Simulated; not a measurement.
Settings compared: K2SiF6

Launch command:

```bash
dft run input.yaml --threads 1 --pin off --max-ram 2560MiB --backend cpu --events-out ev --progress --plain --runs-dir out
```

Input:

```yaml
crystal:
  lattice:
    - [0.0, 4.01619683, 4.01619683]
    - [4.01619683, 0.0, 4.01619683]
    - [4.01619683, 4.01619683, 0.0]
  atoms:
    - { symbol: Si, position: [0.0, 0.0, 0.0] }
    - { symbol: K, position: [0.25, 0.25, 0.25] }
    - { symbol: K, position: [0.75, 0.75, 0.75] }
    - { symbol: F, position: [0.7905, 0.2095, 0.2095] }
    - { symbol: F, position: [0.2095, 0.7905, 0.2095] }
    - { symbol: F, position: [0.2095, 0.7905, 0.7905] }
    - { symbol: F, position: [0.7905, 0.2095, 0.7905] }
    - { symbol: F, position: [0.2095, 0.2095, 0.7905] }
    - { symbol: F, position: [0.7905, 0.7905, 0.2095] }
  symmetry: { tolerance: 0.0003 }
kpoints:
  mp_grid: { grid: [4, 4, 4], shift: [0, 0, 0] }
magnetization:
  spin_polarized: false
scf:
  occupations: { method: fermi_dirac, width: 0.0119 }
hamiltonian:
  pseudopotentials: { kind: paw }
  xc: r2scan
basis:
  ecutwfc: 500
output:
  forces: true
  stress: true
  eigenvalues: true
```

Origin of the cell: a database entry, scaled a little.

Output of this run (shortened):

```
Pseudopotentials: kind: paw
Pseudopotential: Si, paw, valence charge 4, recommended cutoff 500 eV (meta_gga), Si.paw
Pseudopotential: K, paw, valence charge 9, recommended cutoff 500 eV (meta_gga), K.paw
Pseudopotential: F, paw, valence charge 7, recommended cutoff 500 eV (meta_gga), F.paw
Functional definition: r2SCAN
  exchange = r2scan_x(k0 = k0, k1 = k1, a1 = a1)
  correlation = r2scan_c
Crystal: 9 atoms, lattice volume = 129.561 Å³
Basis set: ecut = 500 eV, 3287 PW (Γ), exchange–correlation on 180×180×180 points (64 copies of the dense FFT grid, shifted against one another)
Bands: 41, of which v1, the nominal top of the filled ones, is band 32 counted from 1 (31 counted from 0)
Symmetry: 48 space group operations
[… 11 lines left out …]
Initial density: superposition of atomic densities (neutral atoms: chi_scale 0, normalization atom), corrected by the library's trained network
Functional: x = r2scan, c = r2scan; τ floored in thin density (d = 2e-4 eV/Å³)
SCF iter   1: F=—  HF=-8595.659155 eV  Δρ=8.06e-3  dr2=7.75e-2  dr2_τ=3.56e-1
SCF iter   2: F=—  HF=-8595.904524 eV  Δρ=3.98e-3  dr2=1.19e-2  dr2_τ=1.69e-3  defer=26
SCF iter   3: F=—  HF=-8595.903409 eV  Δρ=1.19e-3  dr2=1.02e-3  dr2_τ=1.78e-4  defer=10
SCF iter   4: F=—  HF=-8595.903261 eV  Δρ=1.99e-4  dr2=2.55e-5  dr2_τ=8.61e-6  defer=10
SCF iter   5: F=—  HF=-8595.903371 eV  Δρ=3.51e-5  dr2=1.44e-6  dr2_τ=4.28e-7  defer=10
SCF iter   6: F=-8595.903372 eV  HF=-8595.903372 eV  Δρ=9.54e-6  dr2=6.27e-8  dr2_τ=1.29e-8
SCF 1 converged in 6 iterations: F = -8595.903372 eV  dr2 = 6.27e-8
SCF converged after 6 iterations
Free energy (F): -8595.903372 eV
Harris-Foulkes:  -8595.903372 eV  (|F-HF|=1.15e-7)
Internal energy: -8595.903372 eV  (E = F + TS)
E sigma→0 (E₀):  -8595.903372 eV
Fermi energy:    4.757590 eV
--- Per-component energies (eV) ---
  E_band       = -519.185079
  E_kinetic    = 1817.041611
  E_local      = -5122.539106  (includes V_loc(G=0)·N_el)
  E_nonlocal   = 482.301082
  E_hartree    = 1913.834085
  E_xc         = -800.572816
  E_vxc        = -1129.154830  (∫ρ·V_xc dr)
  E_paw        = -3315.236699  (= ΣΔE_a)
  E_vpaw       = -471.585764  (= ΣTr[D̂ρ^β])
  E_aug_tail   = 0.006341  (compensation charges beyond the density's cutoff)
  E_vtau       = 77.076431  (kinetic-family band-sum trace: ∫τ·v_τ [+ j·A + Jᵃ·Aᵃ] dr)
  E_ewald      = -3570.080719
  E_core_change = -0.657152  (= ΣΔE_core)
  E_smearing   = -0.000000  (= −TS)
  Σ components = -8595.903372   (vs F -8595.903372, Δ=0.00e0)
--- Forces (eV/Å), atoms counted from 1 ---
  atom   1  Si    -0.000000     0.000000     0.000000
  atom   2  K     -0.000000     0.000000     0.000000
[… 2 lines left out …]
  atom   5  F      0.000000     0.390436     0.000000
  atom   6  F     -0.390436    -0.000000     0.000000
  atom   7  F     -0.000000    -0.390436     0.000000
  atom   8  F      0.000000     0.000000     0.390436
  atom   9  F      0.000000    -0.000000    -0.390436
  max |Σ_I F_I| component: 1.11e-16 eV/Å
--- Stress (GPa, compression-positive) ---
        1.547170      -0.000000      -0.000000
       -0.000000       1.547170       0.000000
       -0.000000       0.000000       1.547170
  P = ⅓ Tr σ = 1.5472 GPa (15.472 kbar)
```

The same input was run again with these changes:

1. `kpoints.mp_grid.grid` [4, 4, 4] → [6, 6, 6]
2. `hamiltonian.dispersion` default → d3bjatm
3. `hamiltonian.xc` r2scan → pbe; `scf.eigensolver.kind` default → davidson; `basis.precision` default → f64
4. `hamiltonian.xc` r2scan → revpbe

| run | end | SCF iterations | P (GPa) | max force component (eV/Å) | moment (μB) | ΔE(σ→0) (meV/atom) |
| --- | --- | --- | --- | --- | --- | --- |
| base | converged | 6 | 1.55 | 0.390 | – | 0 |
| 1 | converged | 6 | 1.55 | 0.390 | – | 0.01 |
| 2 | converged | 6 | 1.02 | 0.392 | – | – |
| 3 | converged | 6 | 5.56 | 0.870 | – | – |
| 4 | converged | 6 | 8.27 | 1.032 | – | – |

Energies are compared only where functional, datasets, charge and starting cell are the same.

Run 4: forces of this functional can be a tenth off on datasets made under PBE.

Time of the base run: 7.8 s on 1 thread of Arm Neoverse V1, with other jobs on the host, peak memory 0.74 GiB, from the program's own first density.
